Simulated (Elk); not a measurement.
**Deep levels in TbMg**

```yaml
crystal:
  lattice:
    - [3.77800, 0.00000, 0.00000]
    - [0.00000, 3.77800, 0.00000]
    - [0.00000, 0.00000, 3.77800]
  atoms:
    - { symbol: Tb, position: [0.50000, 0.50000, 0.50000] }
    - { symbol: Mg, position: [0.00000, 0.00000, 0.00000] }
```

Atoms are numbered in the order listed.

The geometry is COD entry 1522842, unchecked; take it as a test cell.

Where the f shell is localised, expect the real compound to differ from this run without U.

Runs of this kind can end on a higher state of the open shell or of the magnetic order, so this needn't be the ground state of the method.

All numbers below come from Elk 11.2.3 with local patches, DFT, PBE, all-electron APW+lo, Dirac cores, scalar-relativistic bands.

Numerical set-up: a Γ-centred 9×9×9 k mesh, Fermi–Dirac smearing of 0.0272 eV, R·Kmax = 8 on the mean sphere radius, lmax = 10, spin-polarised from start moments Tb1 up, ending with a cell moment of 6.14 μB; Elk's stock basis has no local orbital for empty d or f shells, so empty levels can lie too high; no run of a second program bears this one out, and levels, gaps and moments can depend on Elk's basis and start.

Levels are Kohn–Sham eigenvalues in eV below the Fermi level. Cores are solved by the Dirac equation on point nuclei, without Breit or QED terms; the bands are scalar-relativistic. These are initial-state values: measured binding energies are usually larger (except deep s levels of the heaviest atoms), while splittings and shifts carry over better.

Mg2 (sphere radius 2.20 bohr, 10.53 e inside): 1s 1254.91

(1) List the core levels of Tb1.

(2) What are the spin–orbit splittings of the core shells of Tb1?

Results:

(1) 1s 51805.6, 2s 8582.9, 2p1/2 8155.5, 2p3/2 7408.9, 3s 1903.82, 3p1/2 1718.17, 3p3/2 1564.05, 3d3/2 1244.53, 3d5/2 1210.92, 4s 376.79, 4p1/2 304.04, 4p3/2 269.64, 4d3/2 149.87, 4d5/2 143.63.

(2) 2p 746.6 eV, 3p 154.1 eV, 3d 33.6 eV, 4p 34.4 eV, 4d 6.2 eV.

Time and hardware: the Elk run behind this (2 atoms in its input) took 4.5 min on one thread (processor not recorded).
